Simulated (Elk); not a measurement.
**MgO under changes of volume**

One of the cells (9.221 Å³/atom); the others are scaled copies at fixed shape and fractional positions:

```
Mg O
1.0
     0.00000    2.09700    2.09700
     2.09700    0.00000    2.09700
     2.09700    2.09700    0.00000
Mg O
1 1
Direct
  0.00000 0.00000 0.00000
  0.50000 0.50000 0.50000
```

The cell is a database's computed one.

```yaml
Program: Elk 11.2.3 (patched build)
Functional: LDA
Potentials_or_basis: APW+lo converged
rgkmax: 10
k_mesh: 11 × 11 × 11
Occupations: fermi-dirac, width 0.05 eV
Spin: no spin polarisation
```

```tsv
volume (Å³/atom)	energy over the lowest point (meV/atom)	gap on the mesh (eV)
8.668	?	?
8.853	1.39	5.20
9.037	0.00	4.99
9.221	2.61	4.78
9.406	8.82	4.59
9.590	18.25	4.41
9.775	30.61	4.23
```

What does the run at 8.668 Å³/atom give?

Energy over the lowest point 7.20 meV/atom; gap on the mesh 5.42 eV.

Worked out: A Birch-Murnaghan fit of order 3 (a polynomial in V^(-2/3)) to the other rows has its minimum at 9.01 Å³/atom with B0 = V·E''(V) = 173 GPa and B' = 4.3. It gives 7.27 meV/atom at 8.668 Å³/atom, against the run's 7.20. A straight line through the other rows of the gap, of slope -9.78 eV per unit of ln V (its deformation potential), extrapolates to 5.40 eV, against the run's 5.42.

Energies are extrapolated to zero smearing.

Run times: 7 timed runs behind this (LDA equation of state; inputs of 2 atoms) took 18 to 22 s of wall time each (median 20 s), on 4 threads of Arm Neoverse V2. Launch command: `OMP_NUM_THREADS=4 elk`. The hosts were shared, so the times are rough.
